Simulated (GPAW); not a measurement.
Wanted: an ASE script for a GPAW 26.7.0 run.

```yaml
Task: relaxation of cell and atoms
Functional: revPBE
Potentials_or_basis: the program's PAW data sets (release 1.2.1) made for this functional
Cutoff: 600 eV
Basis: pw
k_mesh: 6 × 6 × 6
Occupations: fermi-dirac, width 0.05 eV
Spin: no spin polarisation
Maxiter: 150
Optimizer: BFGS
Fmax: 0.02 eV/Å
Max_steps: 60
```

The structure of Sn lies in Sn.xyz:

```xyz
2
Lattice="0.0000000000 3.2333428000 3.2333428000 3.2333428000 0.0000000000 3.2333428000 3.2333428000 3.2333428000 0.0000000000" Properties=species:S:1:pos:R:3 pbc="T T T"
Sn     4.8500142000      4.8500142000      4.8500142000
Sn     3.2333428000      3.2333428000      3.2333428000
```

This isn't the form of Sn at room conditions, which is tetragonal (white tin).

The input as run:

run.py

```python
from ase.filters import FrechetCellFilter
from ase.io import read, write
from ase.optimize import BFGS
from gpaw import GPAW, PW

atoms = read('Sn.xyz')

calc = GPAW(mode=PW(600),
            xc='revPBE',
            kpts={'size': (6, 6, 6), 'gamma': True},
            occupations={'name': 'fermi-dirac', 'width': 0.05},
            nbands=24,
            convergence={'density': 1e-05, 'energy': 1e-05},
            maxiter=150,
            txt='gpaw.txt')
atoms.calc = calc
opt = BFGS(FrechetCellFilter(atoms), trajectory='relax.traj', logfile='-')
done = opt.run(fmax=0.02, steps=60)
calc.write('gs.gpw')
write('result.traj', atoms)
print('Converged:', done)
print('Cell:', atoms.cell.cellpar().round(4))
print('Volume:', round(atoms.get_volume(), 4))
print(atoms.get_scaled_positions().round(5))
```

Potentials or basis: the program's PAW data sets (release 1.2.1) made for this functional, pw.

Run with:

```sh
$ OMP_NUM_THREADS=1 python run.py
```

Results of the run:

| Property | Result |
| --- | --- |
| Relaxed volume | 37.55 Å³/atom |
| Relaxed cell | a = 4.736 Å, b = 4.736 Å, c = 4.736 Å, α = 60.00°, β = 60.00°, γ = 60.00° |
| Space group after relaxing (to 0.05 Å) | Fd-3m (No. 227) |
| Energy gained by relaxing | 49.4 meV/atom |
| Ionic steps | 4 |
| Pressure after relaxing | 0.0 GPa |
| Band gap on the k mesh | none (metal or under the smearing width) |

Caveat: the real-space grid changes only in steps as the cell moves.

It took 37 s on 1 thread of Intel(R) Xeon(R) 6975P-C (Granite Rapids), on a shared host, peak memory 0.2 GiB.
